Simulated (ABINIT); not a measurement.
MnPt in ABINIT: the effect of potentials

MnPt:

```
Pt Mn
1.0
     2.83000    0.00000    0.00000
     0.00000    2.83000    0.00000
     0.00000    0.00000    3.66000
Pt Mn
1 1
Direct
  0.50000 0.50000 0.50000
  0.00000 0.00000 0.00000
```

Alike in all runs:

| Item | Value |
| --- | --- |
| Program | ABINIT 10.8.3 (patched build) |
| Task | single point |
| Functional | PBEsol |
| k mesh | 6 × 6 × 5 |
| Occupations | fermi-dirac, width 0.05 eV |
| Spin | collinear spin, ferromagnetic start |
| Starting moments | [0.0, 4.0] μB |

**Question.** One run gave: pressure -5.6 GPa; moment 4.11 μB. Which potentials did it use?
A. JTH PAW PBE v2.0
B. PseudoDojo NC SR PBEsol v0.4.1 standard
C. PseudoDojo NC SR PBEsol v0.4 stringent

**Answer.** C.

| potentials | cutoff | pressure (GPa) | moment (μB) |
| --- | --- | --- | --- |
| PseudoDojo NC SR PBEsol v0.4.1 standard | 1306 eV | -5.0 | 4.14 |
| PseudoDojo NC SR PBEsol v0.4 stringent | 1769 eV | -5.6 | 4.11 |
| JTH PAW PBE v2.0 | 707 eV | -4.5 | 4.13 |

Caveats: all runs use coarse meshes; the PAW data sets were made with another functional, which shifts forces and pressure a little (some runs).

The runs don't all hold the same shells in valence.

Time and hardware: 3 timed runs behind this (PBEsol single point; inputs of 2 atoms) took 3 to 9.8 min of wall time each, on one thread of Arm Neoverse N1. Launch command: `abinit run.abi > log 2>&1`. The hosts were shared with other jobs, which can slow a run.
